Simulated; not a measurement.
# NbN: pressure against volume, part 2 of 2

How stiff is NbN, and at what volume does the pressure vanish? The cell is scaled evenly, atoms carried along, and solved with LAPW, PAW and all-electron datasets made for the crystal.

DFT PBE; a database cell (COD). «Crystal datasets» are all-electron PAW datasets made for this crystal. The steps go on from the part before.

## 7. Volume × 1.02, LAPW

Contents of input.yaml:

```yaml
crystal:
  lattice:
    - [0.0, 2.2090335361, 2.2090335361]
    - [2.2090335361, 0.0, 2.2090335361]
    - [2.2090335361, 2.2090335361, 0.0]
  atoms:
    - { symbol: Nb, position: [0.5, 0.5, 0.5] }
    - { symbol: "N", position: [0.0, 0.0, 0.0] }
kpoints:
  mp_grid: { grid: [13, 13, 13] }
scf:
  occupations: { method: fermi_dirac, width: 0.08 }
hamiltonian:
  xc: pbe
  pseudopotentials: { kind: all_electron, lapw: { basis_error: 0.00025 } }
output:
  forces: true
  stress: true
  eigenvalues: true
```

On the command line:

```bash
dft run input.yaml --threads 1 --pin off --max-ram 2048MiB --backend cpu --events-out ev --progress --plain --runs-dir out
```

Output (excerpt; [...] marks lines left out):

```text
LAPW: plane waves up to 9.724 Å⁻¹, error target 2.5e-4 eV per atom; small_component_spin mean_spin; N in spheres of 1.010 Å, 7 of its electrons in bands, Dirac shells []; Nb in spheres of 1.199 Å, 31 of its electrons in bands, Dirac shells []
[...]
Pseudopotentials: kind: all_electron
Pseudopotential: Nb, LAPW, valence charge 31, Koelling and Harmon's equation, gaussian nucleus
Pseudopotential: N, LAPW, valence charge 7, Koelling and Harmon's equation, gaussian nucleus
Functional definition: PBE
[...]
Crystal: 2 atoms, lattice volume = 21.559 Å³
Basis set: ecut = 360.227956180857 eV, 331 PW (Γ), exchange–correlation at level 2
Bands: 23, of which v1, the nominal top of the filled ones, is band 19 counted from 1 (18 counted from 0)
Symmetry: 48 space group operations
Space group: Fm-3m (ITA 225), of the structure as read, at distance tolerance 2.8e-5 Å
k-points: 84 of 2197
[...]
SCF iter   1: F=—  HF=-105441.203396 eV  |F-HF|=—  |Δ(HF+E_count)|=         —  Δρ=1.63e-1  dr2=7.17e0  ethr=1.89e-2  ⟨swp⟩=2.0  Hψ=23148  notcnv=0
[...]
the basis was enlarged: its passes take 532.1 KiB over the memory plan, 1 of 1 planned eigensolver slots
[...]
SCF iter  11: F=-105437.794114 eV  HF=-105437.794114 eV  |F-HF|=7.65e-9  |Δ(HF+E_count)|=   3.74e-8  Δρ=4.76e-6  dr2=6.62e-9  ethr=3.02e-10  ⟨swp⟩=2.0  Hψ=6354  notcnv=0
[...]
SCF converged after 11 iterations
Free energy (F): -105437.794114 eV
[...]
E sigma→0 (E₀):  -105437.785086 eV
Entropy (-TS):   -0.018056 eV (-9.028 meV/atom)
Fermi energy:    22.076972 eV
[...]
--- Forces (eV/Å), atoms counted from 1 ---
  atom   1  Nb     0.00000000    -0.00000000    -0.00000000
  atom   2  N     -0.00000000     0.00000000    -0.00000000
[...]
--- Stress (GPa, compression-positive) ---
        0.656107       0.000000       0.000000
        0.000000       0.656107       0.000000
        0.000000       0.000000       0.656107
  P = ⅓ Tr σ = 0.6561 GPa (6.561 kbar)
--- Band table (eV; the first three rows and the last of 84) ---
[...]
```

Wall time 27 s (1 thread of Arm Neoverse V1, shared host).

This run gives: pressure 0.66 GPa; no gap.

## 8. Volume × 1.02, PAW

Changes to input.yaml since step 7:

```diff
@@ -14,3 +14,3 @@
   xc: pbe
-  pseudopotentials: { kind: all_electron, lapw: { basis_error: 0.00025 } }
+  pseudopotentials: { kind: paw }
 output:
@@ -19 +19,2 @@
   eigenvalues: true
+  efg: { contact_densities: true }
```

On the command line:

```bash
dft run input.yaml --threads 1 --pin off --max-ram 2048MiB --backend cpu --events-out ev --progress --plain --runs-dir out
```

Output (excerpt; [...] marks lines left out):

```text
Nb: output.efg is read without spin–orbit coupling, which moves field gradients at and beside such atoms by some per cent and up to a factor of two; PAW files take it under magnetization.noncollinear and magnetization.spin_orbit
[...]
[... 4 set-up lines as earlier in the session ...]
[...]
Crystal: 2 atoms, lattice volume = 21.559 Å³
Basis set: ecut = 420 eV, 411 PW (Γ), exchange–correlation on 48×48×48 points (8 copies of the dense FFT grid, shifted against one another)
Bands: 13, of which v1, the nominal top of the filled ones, is band 9 counted from 1 (8 counted from 0)
[... 2 set-up lines as earlier in the session ...]
k-points: 84 of 2197
[...]
  atom   1  Nb     0.00000000    -0.00000000     0.00000000
  atom   2  N     -0.00000000     0.00000000    -0.00000000
[...]
--- Stress (GPa, compression-positive) ---
        0.700182       0.000000       0.000000
        0.000000       0.700182       0.000000
        0.000000       0.000000       0.700182
  P = ⅓ Tr σ = 0.7002 GPa (7.002 kbar)
--- PAW observables at the nuclei: V_zz in 10²¹ V/m², potentials from the cell's mean, atoms counted from 1 ---
  atom   1  Nb V_zz =    -0.000000   η = 0.0000   by run symmetry: forbidden
            electrostatic potential = -6145.038920 V   contact ρ = 540901.847748 e/Å³
  atom   2  N  V_zz =    -0.000000   η = 0.0000   by run symmetry: forbidden
            electrostatic potential = -525.797083 V   contact ρ = 1414.501860 e/Å³
--- Band table (eV; the first three rows and the last of 84) ---
  k-point 0: bands = ["-36.1705", "-11.8520", "-11.8520", "-11.8520", "2.7145", "16.9323", "16.9323", "16.9323", "18.2564", "18.2564", "18.2564", "20.0836", "20.0836", "23.2985", "29.6039", "42.6008", "42.6008"]
[...]
```

It took 3.9 s on 1 thread of Arm Neoverse V1, shared host.

In short: pressure 0.70 GPa; no gap.

## 9. Volume × 1.06, LAPW

Contents of input.yaml:

```yaml
crystal:
  lattice:
    - [0.0, 2.2375403388, 2.2375403388]
    - [2.2375403388, 0.0, 2.2375403388]
    - [2.2375403388, 2.2375403388, 0.0]
  atoms:
    - { symbol: Nb, position: [0.5, 0.5, 0.5] }
    - { symbol: "N", position: [0.0, 0.0, 0.0] }
kpoints:
  mp_grid: { grid: [13, 13, 13] }
scf:
  occupations: { method: fermi_dirac, width: 0.08 }
hamiltonian:
  xc: pbe
  pseudopotentials: { kind: all_electron, lapw: { basis_error: 0.00025 } }
output:
  forces: true
  stress: true
  eigenvalues: true
```

On the command line:

```bash
dft run input.yaml --threads 1 --pin off --max-ram 2048MiB --backend cpu --events-out ev --progress --plain --runs-dir out
```

Output (excerpt; [...] marks lines left out):

```text
LAPW: plane waves up to 9.603 Å⁻¹, error target 2.5e-4 eV per atom; small_component_spin mean_spin; N in spheres of 1.023 Å, 7 of its electrons in bands, Dirac shells []; Nb in spheres of 1.215 Å, 31 of its electrons in bands, Dirac shells []
[...]
[... 4 set-up lines as earlier in the session ...]
[...]
Crystal: 2 atoms, lattice volume = 22.405 Å³
Basis set: ecut = 351.33818117427035 eV, 331 PW (Γ), exchange–correlation at level 2
Bands: 23, of which v1, the nominal top of the filled ones, is band 19 counted from 1 (18 counted from 0)
[... 2 set-up lines as earlier in the session ...]
k-points: 84 of 2197
[...]
SCF iter   1: F=—  HF=-105441.198165 eV  |F-HF|=—  |Δ(HF+E_count)|=         —  Δρ=1.59e-1  dr2=7.25e0  ethr=1.91e-2  ⟨swp⟩=2.0  Hψ=22899  notcnv=0
[...]
the basis was enlarged: its passes take 565.8 KiB over the memory plan, 1 of 1 planned eigensolver slots
[...]
SCF iter  10: F=-105437.767670 eV  HF=-105437.767670 eV  |F-HF|=4.51e-10  |Δ(HF+E_count)|=   3.48e-7  Δρ=4.55e-6  dr2=2.95e-9  ethr=2.56e-9  ⟨swp⟩=2.0  Hψ=6355  notcnv=0
[...]
SCF converged after 10 iterations
Free energy (F): -105437.767670 eV
[...]
E sigma→0 (E₀):  -105437.757962 eV
Entropy (-TS):   -0.019416 eV (-9.708 meV/atom)
Fermi energy:    21.148386 eV
[...]
--- Forces (eV/Å), atoms counted from 1 ---
  atom   1  Nb     0.00000000    -0.00000000    -0.00000000
  atom   2  N     -0.00000000     0.00000000     0.00000000
[...]
--- Stress (GPa, compression-positive) ---
      -10.290697       0.000000       0.000000
        0.000000     -10.290697       0.000000
        0.000000       0.000000     -10.290697
  P = ⅓ Tr σ = -10.2907 GPa (-102.907 kbar)
--- Band table (eV; the first three rows and the last of 84) ---
[...]
```

Run time: 26 s. Hardware: 1 thread of Arm Neoverse V1, shared host.

Result: pressure -10.29 GPa; no gap.

## 10. Volume × 1.06, PAW

Changes to input.yaml since step 9:

```diff
@@ -14,3 +14,3 @@
   xc: pbe
-  pseudopotentials: { kind: all_electron, lapw: { basis_error: 0.00025 } }
+  pseudopotentials: { kind: paw }
 output:
@@ -19 +19,6 @@
   eigenvalues: true
+  efg: { contact_densities: true }
+  write_density: true
+  write_potential: true
+  elf: true
+  volumetric_format: npy
```

On the command line:

```bash
dft run input.yaml --threads 1 --pin off --max-ram 2048MiB --backend cpu --events-out ev --progress --plain --runs-dir out
```

Output (excerpt; [...] marks lines left out):

```text
Nb: output.efg is read without spin–orbit coupling, which moves field gradients at and beside such atoms by some per cent and up to a factor of two; PAW files take it under magnetization.noncollinear and magnetization.spin_orbit
[...]
[... 4 set-up lines as earlier in the session ...]
[...]
Crystal: 2 atoms, lattice volume = 22.405 Å³
Basis set: ecut = 420 eV, 411 PW (Γ), exchange–correlation on 48×48×48 points (8 copies of the dense FFT grid, shifted against one another)
Bands: 13, of which v1, the nominal top of the filled ones, is band 9 counted from 1 (8 counted from 0)
[... 2 set-up lines as earlier in the session ...]
k-points: 84 of 2197
[...]
  atom   1  Nb     0.00000000     0.00000000     0.00000000
  atom   2  N     -0.00000000     0.00000000     0.00000000
[...]
--- Stress (GPa, compression-positive) ---
      -10.246704       0.000000      -0.000000
       -0.000000     -10.246704       0.000000
       -0.000000      -0.000000     -10.246704
  P = ⅓ Tr σ = -10.2467 GPa (-102.467 kbar)
--- PAW observables at the nuclei: V_zz in 10²¹ V/m², potentials from the cell's mean, atoms counted from 1 ---
  atom   1  Nb V_zz =    +0.000000   η = 0.0000   by run symmetry: forbidden
            electrostatic potential = -6143.962180 V   contact ρ = 540900.561668 e/Å³
  atom   2  N  V_zz =    +0.000000   η = 0.0000   by run symmetry: forbidden
            electrostatic potential = -524.842680 V   contact ρ = 1414.620423 e/Å³
--- Band table (eV; the first three rows and the last of 84) ---
  k-point 0: bands = ["-37.0510", "-12.7650", "-12.7650", "-12.7650", "2.1136", "16.1939", "16.1939", "16.1939", "17.4986", "17.4986", "17.4986", "19.2271", "19.2271", "22.1168", "28.7758", "41.1036", "41.1036"]
[...]
```

Wall time 4.2 s (1 thread of Arm Neoverse V1, shared host).

This run gives: pressure -10.25 GPa; no gap.

## 11. Volume × 1.06, crystal datasets

Changes to input.yaml since step 10:

```diff
@@ -14,3 +14,3 @@
   xc: pbe
-  pseudopotentials: { kind: paw }
+  pseudopotentials: { kind: all_electron, datasets: crystal }
 output:
@@ -20,5 +20 @@
   efg: { contact_densities: true }
-  write_density: true
-  write_potential: true
-  elf: true
-  volumetric_format: npy
```

On the command line:

```bash
dft run input.yaml --threads 1 --pin off --max-ram 2048MiB --backend cpu --events-out ev --progress --plain --runs-dir out
```

Output (excerpt; [...] marks lines left out):

```text
[...]
band count auto-derived: 15 (N_el = 18.0; filled up to band 9; 13 by the electrons, moments and atoms)
Nb: output.efg is read without spin–orbit coupling, which moves field gradients at and beside such atoms by some per cent and up to a factor of two; PAW files take it under magnetization.noncollinear and magnetization.spin_orbit
[...]
[... 1 set-up line as earlier in the session ...]
Pseudopotential: Nb, paw, valence charge 13, recommended cutoff 340 eV (normal), Koelling and Harmon's equation, gaussian nucleus
Pseudopotential: N, paw, valence charge 5, recommended cutoff 340 eV (normal), Koelling and Harmon's equation, gaussian nucleus
[... 1 set-up line as earlier in the session ...]
[...]
Crystal: 2 atoms, lattice volume = 22.405 Å³
Basis set: ecut = 340 eV, 331 PW (Γ), exchange–correlation on 40×40×40 points (8 copies of the dense FFT grid, shifted against one another)
[...]
--- Forces (eV/Å), atoms counted from 1 ---
  atom   1  Nb     0.00000000     0.00000000    -0.00000000
  atom   2  N     -0.00000000    -0.00000000     0.00000000
[...]
--- Stress (GPa, compression-positive) ---
      -10.289480       0.000000      -0.000000
        0.000000     -10.289480      -0.000000
       -0.000000      -0.000000     -10.289480
  P = ⅓ Tr σ = -10.2895 GPa (-102.895 kbar)
--- PAW observables at the nuclei: V_zz in 10²¹ V/m², potentials from the cell's mean, atoms counted from 1 ---
  atom   1  Nb V_zz =    -0.000000   η = 0.0000   by run symmetry: forbidden
            electrostatic potential = -6144.060452 V   contact ρ = 540960.471505 e/Å³
  atom   2  N  V_zz =    +0.000000   η = 0.0000   by run symmetry: forbidden
            electrostatic potential = -524.894990 V   contact ρ = 1414.881440 e/Å³
--- Band table (eV; the first three rows and the last of 84) ---
  k-point 0: bands = ["-35.2740", "-10.9864", "-10.9864", "-10.9864", "3.8940", "17.9698", "17.9698", "17.9698", "19.2747", "19.2747", "19.2747", "21.0014", "21.0014", "23.9053"]
[...]
```

It took 8.8 s on 1 thread of Arm Neoverse V1, shared host.

Result: pressure -10.29 GPa; no gap.

## 12. The equation of state

The rows at scale 1 come from earlier runs of the unscaled cell with the same settings.

| method | volume (Å³/atom) | F above the lowest (meV/atom) | pressure (GPa) |
| --- | --- | --- | --- |
| LAPW | 9.940 | 76.7 | 30.70 |
| LAPW | 10.357 | 19.0 | 14.19 |
| LAPW | 10.568 | 5.0 | 7.07 |
| LAPW | 10.780 | 0.0 | 0.66 |
| LAPW | 11.202 | 13.2 | -10.29 |
| PAW | 9.940 | 76.9 | 30.74 |
| PAW | 10.357 | 19.1 | 14.23 |
| PAW | 10.568 | 5.1 | 7.11 |
| PAW | 10.780 | 0.0 | 0.70 |
| PAW | 11.202 | 13.1 | -10.25 |
| crystal datasets | 9.940 | – | 30.70 |
| crystal datasets | 10.568 | – | 7.07 |
| crystal datasets | 11.202 | – | -10.29 |

## 13. Outcome

The summary covers parts 1 to 2.

| quantity | value |
| --- | --- |
| equilibrium volume (LAPW) | 10.803 Å³/atom |
| bulk modulus (LAPW) | 307 GPa |
| its pressure derivative (LAPW) | 4.4 |
| equilibrium volume (PAW) | 10.804 Å³/atom |
| bulk modulus (PAW) | 307 GPa |
| its pressure derivative (PAW) | 4.4 |

In words: By LAPW, the pressure vanishes at 10.80 Å³/atom (+2.2 % from the starting cell) and the bulk modulus there is 307 GPa (Birch-Murnaghan, third order). PAW's volume lies +0.01 % and its modulus less than 0.1 % from LAPW's. No thermal or zero-point expansion is included.
